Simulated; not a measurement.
A plane-wave DFT run (scalar-relativistic PAW potentials unless the input names others): input and command.

```yaml
crystal:
  lattice:
    - [-1.6634822458, 1.6634822458, 1.596942956]
    - [1.6634822458, -1.6634822458, 1.596942956]
    - [1.6634822458, 1.6634822458, -1.596942956]
  atoms:
    - { symbol: Ti, position: [0.0, 0.0, 0.0] }
basis:
  ecutwfc: 420
kpoints:
  mp_grid: { grid: [22, 22, 22] }
hamiltonian:
  xc: lda
  hubbard: { sites: [{ species: Ti, l: f, u_eff: 30.0 }] }
scf:
  occupations: { method: gaussian, width: 0.15 }
  max_iter: 80
output:
  forces: true
  eigenvalues: true
  stress: true
```

```bash
dft run input.yaml --threads 1 --pin off --max-ram 2560MiB --backend cpu --events-out ev --progress --plain --runs-dir out
```

Problem. What is wrong with this input?

Solution. The program refuses it, because of a U on a shell that isn't there (hamiltonian.hubbard: not typed → {"sites": [{"species": "Ti", "l": "f", "u_eff": 30.0}]}). Without that key it is accepted.

Abridged log:
```
Error: inconsistent input (hamiltonian.hubbard.sites[].l, hamiltonian.hubbard.sites[].shell): the file of Ti doesn't list 4f, and it can't be added: PBE doesn't bind the shell 4f of the free atom, whose level lies at +1.05 eV. Type an atom or ion with it (hamiltonian.pseudopotentials.projection_atoms), take another file or name another shell
```